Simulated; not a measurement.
# SbPd: experiment and calculation

**Measured values to compare with.**

From a printed reference work, data compilation, for a bulk crystal of SbPd: lattice constant a 4.078 Å; lattice constant c 5.593 Å.

The runs below are set against these values where they give the same quantity.

Level of theory: DFT PBE, scalar-relativistic, plane waves, PAW.

Cutoff 420 eV; k points 12×12×8 on the computed 4-atom cell (Γ-centred); Gaussian smearing, width 0.10 eV; no spin polarisation.

Relaxed structure, symmetry kept:

```
Sb Pd
1.0
     4.14522    0.00000    0.00000
    -2.07261    3.58987    0.00000
     0.00000    0.00000    5.68428
Sb Pd
2 2
Direct
  0.33333 0.66667 0.25000
  0.66667 0.33333 0.75000
  0.00000 0.00000 0.00000
  0.00000 0.00000 0.50000
```

| Quantity | Value |
| --- | --- |
| Space group | P6_3/mmc (No. 194) |
| Volume per atom | 21.15 Å³ |
| Formation energy from the elements' standard states (uncorrected) | -0.425 eV/atom |
| Kohn–Sham band gap | none (metal) |
| Density of states at the Fermi level | 1.84 states/eV per cell |
| Löwdin character within 0.5 eV of the Fermi level | Sb 5p 56 %, Pd 4d 31 %, Sb 5s 8 %, unprojected 5 % |
| Bulk modulus | 104 GPa |
| Its pressure derivative | 5.2 |
| Bader charges (e) | Sb (2 in the cell) 0.43, Pd (2 in the cell) -0.43 |

Spin-orbit coupling is left out, which matters for the bands of heavy elements.

Against the measured lattice constant a of SbPd, 4.078 Å (a printed reference work, data compilation), the calculated 4.145 Å is off by +1.6 %. Against the measured lattice constant c of SbPd, 5.593 Å (a printed reference work, data compilation), the calculated 5.684 Å is off by +1.6 %. The calculation is for 0 K without zero-point motion.

Cost: 9 runs of about 5.3 core-minutes in all, on Intel Xeon Platinum 8375C (Ice Lake) (shared hosts).